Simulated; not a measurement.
**RbAlH4: field gradients at two levels of theory**

Cell: a computed structure from the Materials Project (it need not be an observed phase), atoms as given.

Space group Pnma (No. 62); a = 9.3424, b = 5.8107, c = 7.5619 Å.

| site | Wyckoff | site symmetry | x | y | z |
| --- | --- | --- | --- | --- | --- |
| Rb | 4c | .m. | 0.1813 | 0.2500 | 0.6597 |
| Al | 4c | .m. | 0.0618 | 0.2500 | 0.1864 |
| H9 | 8d | 1 | 0.0801 | 0.0240 | 0.3117 |
| H17 | 4c | .m. | 0.1888 | 0.2500 | 0.0400 |
| H21 | 4c | .m. | 0.4026 | 0.2500 | 0.3993 |

One atom of each set is listed.

First run. All values are calculated (DFT, PBE, plane waves and PAW, scalar-relativistic, 420 eV cutoff, Γ-centred 3×5×4 k-points, Fermi–Dirac smearing 0.02 eV), not measured.

```tsv
site	V_zz (10²¹ V/m²)	η
Rb	1.21	0.61
Al	-0.55	0.19
H9	0.87	0.02
H17	0.92	0.02
H21	0.98	0.01
```

Second run. The same atoms and settings, except that the functional is r2SCAN and the cutoff is 500 eV.

(1) What does the second run give?

Results:

(1) 

```csv
site,V_zz,η,change of V_zz
Rb,1.36,0.66,+0.15
Al,-0.53,0.17,+0.02
H9,0.87,0.03,0.00
H17,0.92,0.02,0.00
H21,0.98,0.01,0.00
```

The largest change of V_zz is on Rb, from 1.21 to 1.36. In per cent, |V_zz| changes by +13 on Rb, -4 on Al, 0 on H (all sites that start above 0.5).

Without spin–orbit coupling (the program notes it for Rb) the gradients can shift by some per cent, and by up to a factor of two, as the program warns.
For the second run: With these PAW files V_zz is typically within 2 to 3 % of all-electron values, but misses above 10 % occur on Al.

Run times: of two timed runs behind this (inputs of 24 atoms), the shorter took 38 s of wall time and the longer 91 s, on one thread of Arm Neoverse V1. Launch command: `dft run input.yaml --threads 1 --pin off --max-ram 2560MiB --backend cpu --events-out ev --progress --plain --runs-dir out`. The hosts were shared, so the times are rough. The program was a development build.
